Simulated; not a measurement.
VO2:

```xyz
12
Lattice="5.4365 0.0000 0.0000 0.0000 4.5050 0.0000 -2.0368 0.0000 5.0376" Properties=species:S:1:pos:R:3 pbc="T T T"
V     0.8552    0.0190    1.2351
V     3.5629    2.2715    1.2837
V     2.5445    4.4860    3.8025
V    -0.1632    2.2335    3.7540
O     1.9734    1.3453    0.5085
O     2.4447    3.5978    2.0103
O     1.4263    3.1596    4.5291
O     0.9550    0.9072    3.0274
O    -1.2905    3.5964    4.5386
O     3.6718    1.3439    3.0178
O     4.6902    0.9086    0.4990
O    -0.2721    3.1611    2.0198
```

The cell is a database's computed one.

- Program: an electronic-structure code
- Task: relaxation of cell and atoms
- Functional: revPBE
- Dispersion: D4
- Potentials or basis: built-in PAW
- Cutoff: 420 eV (not typed: the program's choice for these potentials)
- k mesh: 5 × 6 × 5
- Occupations: fermi-dirac, width 0.05 eV
- Spin: collinear spin, ferromagnetic start
- Starting moments: [2.0, 2.0, 2.0, 2.0, 0.0, 0.0, 0.0, 0.0, 0.0, 0.0, 0.0, 0.0] μB

At the start: volume 10.28 Å³/atom.

Problem. Where does the relaxation end?

Solution. It ends after 10 steps and the volume is 9.71 Å³/atom (-5.6 %); space group P4_2/mnm (No. 136, to 0.05 Å); moment 4.00 μB per cell.

The path:
```tsv
step	energy change (eV)	largest force (eV/Å)	volume (Å³)
1	0.0000	0.2676	123.38
2	-0.5673	0.4993	119.15
3	-0.7116	0.1463	115.12
4	-0.7270	0.0867	116.41
5	-0.7277	0.0255	116.61
6	-0.7287	0.0286	116.64
7	-0.7299	0.0100	116.60
8	-0.7154	0.0100	116.60
9	-0.7162	0.0073	116.50
10	-0.7157	0.0072	116.50
```

Final structure:
```yaml
crystal:
  lattice:
    - [5.34447, 0.00000, -0.19749]
    - [0.00000, 4.54055, 0.00000]
    - [-2.18533, 0.00000, 4.88141]
  atoms:
    - { symbol: V, position: [0.25012, 0.99983, 0.25016] }
    - { symbol: V, position: [0.74988, 0.49983, 0.24984] }
    - { symbol: V, position: [0.74988, 0.00017, 0.74984] }
    - { symbol: V, position: [0.25012, 0.50017, 0.75016] }
    - { symbol: O, position: [0.39959, 0.29901, 0.10046] }
    - { symbol: O, position: [0.60041, 0.79901, 0.39954] }
    - { symbol: O, position: [0.60041, 0.70099, 0.89954] }
    - { symbol: O, position: [0.39959, 0.20099, 0.60046] }
    - { symbol: O, position: [0.10043, 0.79911, 0.89961] }
    - { symbol: O, position: [0.89957, 0.29911, 0.60039] }
    - { symbol: O, position: [0.89957, 0.20089, 0.10039] }
    - { symbol: O, position: [0.10043, 0.70089, 0.39961] }
```

Caveat: the plane-wave basis is chosen anew once the cell has moved, so the energies of steps on either side of that aren't comparable; the pressure holds a Pulay correction of +0.8 GPa for the finite cutoff; pairwise dispersion overbinds metals, which lowers pressure and volume; the PAW data sets come from PBE, with cores solved anew for the run's functional, which leaves a small shift of forces and pressure.

Timing: the revPBE+D4 cell relaxation behind this (12 atoms in its input) took 5.7 min of wall time on 4 threads of Intel Xeon at 2.5 GHz (Skylake/Cascade Lake), with a peak memory of 1 GiB. Command: `dft run input.yaml --threads 4 --pin off --max-ram 11264MiB --backend cpu --events-out ev --progress --plain --runs-dir out`. The host was shared with other jobs. The program was a development build.
